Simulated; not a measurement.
# Property card for GaIr

Level of theory: DFT PBEsol, scalar-relativistic, plane waves, PAW.

Plane waves to 420 eV, a k mesh through Γ of 14×14×14 on the computed 2-atom cell and Gaussian smearing (0.10 eV); no spin polarisation.

The structure is relaxed at this level of theory with its symmetry kept. Whether it is the stable form of this composition wasn't checked.

```
CELL_PARAMETERS angstrom
3.01951 0.00000 0.00000
0.00000 3.01951 0.00000
0.00000 0.00000 3.01951
ATOMIC_POSITIONS crystal
Ga 0.00000 0.00000 0.00000
Ir 0.50000 0.50000 0.50000
```

```json
{"Space group": "Pm-3m (No. 221)", "Volume per atom": "13.77 Å³", "Formation energy from the elements' standard states (uncorrected)": "-0.398 eV/atom", "Kohn–Sham band gap": "none (metal)", "Density of states at the Fermi level": "0.45 states/eV per cell", "Löwdin character within 0.5 eV of the Fermi level": "Ir 5d 68 %, Ga 4p 17 %, Ga 4s 8 %", "Bulk modulus": "245 GPa", "Its pressure derivative": "5.0", "Bader charges (e)": "Ga (1 in the cell) 0.80, Ir (1 in the cell) -0.80"}
```

Spin-orbit coupling is left out, which matters for the bands of heavy elements.

Cost: 8 of the runs behind this took 2.6 to 24 s of wall time each (median 3.5 s), on 1 to 4 threads of Arm Neoverse V1 (where recorded). Some hosts were shared with other jobs. The program was a development build.
